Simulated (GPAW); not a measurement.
# TaTi3 (Fm-3m) in GPAW: a series of runs, part 2 of 2

GPAW 26.7.0.

## (5) Relaxation of cell and atoms, PBEsol, target pressure 10 GPa, at which the enthalpy is minimised

Contents of run.py:

```python
from ase import Atoms
from ase.filters import FrechetCellFilter
from ase.io import write
from ase.optimize import BFGS
from ase.units import GPa
from gpaw import GPAW, PW, setup_paths

setup_paths.insert(0, '.')

atoms = Atoms(['Ta', 'Ti', 'Ti', 'Ti'],
              cell=[[0.0, 3.266528, 3.266528],
                    [3.266528, 0.0, 3.266528],
                    [3.266528, 3.266528, 0.0]],
              scaled_positions=[[0.0, 0.0, 0.0],
                                [0.5, 0.5, 0.5],
                                [0.75, 0.75, 0.75],
                                [0.25, 0.25, 0.25]],
              pbc=True)

calc = GPAW(mode=PW(600),
            xc='PBEsol',
            kpts={'size': (6, 6, 6), 'gamma': True},
            occupations={'name': 'fermi-dirac', 'width': 0.05},
            nbands=45,
            convergence={'density': 1e-05, 'forces': 0.0001},
            maxiter=150,
            txt='gpaw.txt')
atoms.calc = calc
opt = BFGS(FrechetCellFilter(atoms, scalar_pressure=10 * GPa), trajectory='relax.traj', logfile='-')
done = opt.run(fmax=0.02, steps=60)
calc.write('gs.gpw')
write('result.traj', atoms)
print('Converged:', done)
print('Cell:', atoms.cell.cellpar().round(4))
print('Volume:', round(atoms.get_volume(), 4))
print(atoms.get_scaled_positions().round(5))
```

Potentials or basis: PAW data sets generated in the run's folder for this functional, pw.

Command:

```sh
> gpaw-setup -f PBEsol Ta Ti
> OMP_NUM_THREADS=1 python run.py
```

gpaw.txt:

```text
__  _  _
 | _ |_)|_||  |
 |__||  | ||/\| - 26.7.0

Input parameters:
  mode=PW(ecut=600.0),
  convergence={'density': 1e-05, 'forces': 0.0001},
  kpts=MonkhorstPack(size=(6, 6, 6), gamma=True),
  maxiter=150,
  nbands=45,
  occupations=Occupations(name='fermi-dirac', width=0.05),
  xc=XC(name='PBEsol')

Diagonalizing LCAO Hamiltonian
Converting LCAO to pw mode

                      Ti

                 Ti

            Ti

       Ta

Atoms  # Å, Bohr magnetons
|   | symbol |        x |        y |        z |    initial magnetic moments |
|---|--------|----------|----------|----------|-----------------------------|
| 0 |     Ta | 0.000000 | 0.000000 | 0.000000 | ( 0.0000,  0.0000,  0.0000) |
| 1 |     Ti | 3.266528 | 3.266528 | 3.266528 | ( 0.0000,  0.0000,  0.0000) |
| 2 |     Ti | 4.899792 | 4.899792 | 4.899792 | ( 0.0000,  0.0000,  0.0000) |
| 3 |     Ti | 1.633264 | 1.633264 | 1.633264 | ( 0.0000,  0.0000,  0.0000) |

Unit cell  # Å
| periodic |        x |        y |        z |  lengths |    angles |
|----------|----------|----------|----------|----------|-----------|
|      yes | 0.000000 | 3.266528 | 3.266528 | 4.619568 | 60.000000 |
[... 574 lines left out ...]
|----------|----------|-----------|-----------|----------|-----------|
|      yes | 0.000000 |  3.145154 |  3.145154 | 4.447920 | 60.000000 |
|      yes | 3.145154 | -0.000000 |  3.145154 | 4.447920 | 60.000000 |
|      yes | 3.145154 |  3.145154 | -0.000000 | 4.447920 | 60.000000 |

Number of symmetries: 48
Symmetry operations  # r_c * U_cc + t_c -> r_c
|    | kind |            matrix            |
|----|------|------------------------------|
|  0 |  σ   |  1, 0, 0,  1, 0,-1,  1,-1, 0 |
|  1 |  C2  |  1, 0, 0,  1,-1, 0,  1, 0,-1 |
|  2 |  E   |  1, 0, 0,  0, 1, 0,  0, 0, 1 |
|  3 |  σ   |  1, 0, 0,  0, 0, 1,  0, 1, 0 |
|  4 |  C4  |  1, 0,-1,  1, 0, 0,  1,-1, 0 |
|  5 |  S6  |  1, 0,-1,  1,-1, 0,  1, 0, 0 |
|  6 |  σ   |  1, 0,-1,  0, 1,-1,  0, 0,-1 |
|  7 |  C3  |  1, 0,-1,  0, 0,-1,  0, 1,-1 |
|  8 |  S6  |  1,-1, 0,  1, 0, 0,  1, 0,-1 |
[... 261 lines left out ...]
Atoms  # Å, Bohr magnetons
|   | symbol |        x |         y |        z |    initial magnetic moments |
|---|--------|----------|-----------|----------|-----------------------------|
| 0 |     Ta | 0.000000 | -0.000000 | 0.000000 | ( 0.0000,  0.0000,  0.0000) |
| 1 |     Ti | 3.150507 |  3.150507 | 3.150507 | ( 0.0000,  0.0000,  0.0000) |
| 2 |     Ti | 4.725761 |  4.725761 | 4.725761 | ( 0.0000,  0.0000,  0.0000) |
| 3 |     Ti | 1.575254 |  1.575254 | 1.575254 | ( 0.0000,  0.0000,  0.0000) |

Unit cell  # Å
| periodic |        x |         y |         z |  lengths |    angles |
|----------|----------|-----------|-----------|----------|-----------|
|      yes | 0.000000 |  3.150507 |  3.150507 | 4.455490 | 60.000000 |
|      yes | 3.150507 | -0.000000 |  3.150507 | 4.455490 | 60.000000 |
|      yes | 3.150507 |  3.150507 | -0.000000 | 4.455490 | 60.000000 |

Number of symmetries: 48
Symmetry operations  # r_c * U_cc + t_c -> r_c
|    | kind |            matrix            |
|----|------|------------------------------|
|  0 |  σ   |  1, 0, 0,  1, 0,-1,  1,-1, 0 |
|  1 |  C2  |  1, 0, 0,  1,-1, 0,  1, 0,-1 |
|  2 |  E   |  1, 0, 0,  0, 1, 0,  0, 0, 1 |
|  3 |  σ   |  1, 0, 0,  0, 0, 1,  0, 1, 0 |
|  4 |  C4  |  1, 0,-1,  1, 0, 0,  1,-1, 0 |
|  5 |  S6  |  1, 0,-1,  1,-1, 0,  1, 0, 0 |
|  6 |  σ   |  1, 0,-1,  0, 1,-1,  0, 0,-1 |
|  7 |  C3  |  1, 0,-1,  0, 0,-1,  0, 1,-1 |
|  8 |  S6  |  1,-1, 0,  1, 0, 0,  1, 0,-1 |
[... 241 lines left out ...]
Forces  # eV/Ang
|        x |        y |        z |
|----------|----------|----------|
|  0.00000 | -0.00000 |  0.00000 |  # Ta   0
|  0.00000 | -0.00000 |  0.00000 |  # Ti   1
|  0.00000 |  0.00000 | -0.00000 |  # Ti   2
| -0.00000 |  0.00000 | -0.00000 |  # Ti   3

# Writing to gs.gpw (mode='')
```

stdout:

```text
Step          Energy          fmax
BFGS:    0      -27.401782        1.653681
BFGS:    1      -27.504505        1.395746
BFGS:    2      -27.732706        0.078446
BFGS:    3      -27.735336        0.003136
Converged: True
Cell: [ 4.4555  4.4555  4.4555 60.     60.     60.    ]
Volume: 62.542
[[0.   0.   0.  ]
 [0.5  0.5  0.5 ]
 [0.75 0.75 0.75]
 [0.25 0.25 0.25]]
```

Run time: 2.4 min. Hardware: 1 thread of Arm Neoverse V2, shared host; peak memory 0.27 GiB.

Results:

| Quantity | Value |
| --- | --- |
| Free energy | -31.6389 eV |
| Relaxed volume | 15.64 Å³/atom |
| Relaxed cell | a = 4.455 Å, b = 4.455 Å, c = 4.455 Å, α = 60.00°, β = 60.00°, γ = 60.00° |
| Space group after relaxing (to 0.05 Å) | Fm-3m (No. 225) |
| Energy change on relaxing (the enthalpy is what falls) | +27.9 meV/atom |
| Ionic steps | 4 |
| Pressure after relaxing | 10.0 GPa |
| Band gap on the k mesh | none (metal or under the smearing width) |

Step by step:
```tsv
step	energy change (eV)	largest force (eV/Å)	pressure (GPa)	volume (Å³)
1	0.0000	0.0000	-5.20	69.71
2	-0.0263	0.0000	-3.06	68.48
3	0.1340	0.0000	10.81	62.22
4	0.1118	0.0000	9.97	62.54
```

Final structure:
```
Ta Ti
1.0
     0.00000    3.15051    3.15051
     3.15051    0.00000    3.15051
     3.15051    3.15051    0.00000
Ta Ti
1 3
Direct
  0.00000 0.00000 0.00000
  0.50000 0.50000 0.50000
  0.75000 0.75000 0.75000
  0.25000 0.25000 0.25000
```

Caveat: the real-space grid changes only in steps as the cell moves. Spin-orbit coupling is left out, which matters for the levels of Ta.

## (6) For comparison

An earlier run on the cell as given: functional PBEsol; potentials or basis PAW data sets generated in the run's folder for this functional; cutoff 600 eV; basis pw; k mesh 7 × 7 × 7; occupations fermi-dirac, width 0.05 eV; no spin polarisation.

* Pressure: -5.3 GPa
* Band gap on the k mesh: none (metal or under the smearing width)

## (7) The runs side by side

```tsv
task	cell	k mesh	optimizer	fmax	max steps	convergence	target pressure	gap on the mesh (eV)	pressure (GPa)
relaxation of cell and atoms	relaxed	6 × 6 × 6	BFGS	0.02 eV/Å	60	density=1e-05 forces=0.0001	-	none	0.1
relaxation of cell and atoms	relaxed to 2 GPa	6 × 6 × 6	BFGS	0.02 eV/Å	60	density=1e-05 forces=0.0001	2 GPa	none	2.0
relaxation of cell and atoms	relaxed to 5 GPa	6 × 6 × 6	BFGS	0.02 eV/Å	60	density=1e-05 forces=0.0001	5 GPa	none	5.0
relaxation of cell and atoms	relaxed to 10 GPa	6 × 6 × 6	BFGS	0.02 eV/Å	60	density=1e-05 forces=0.0001	10 GPa	none	10.0
single point	as given	7 × 7 × 7	-	-	-	-	-	none	-5.3
```

Alike in all rows: level PBEsol; potentials or basis PAW data sets generated in the run's folder for this functional, pw; no spin polarisation; cutoff (eV) 600; smearing fermi-dirac 0.05 eV.

Caveats: the real-space grid changes only in steps as the cell moves (some runs).

Total energies depend on the potentials used, so only differences within one code and one set of settings carry meaning.
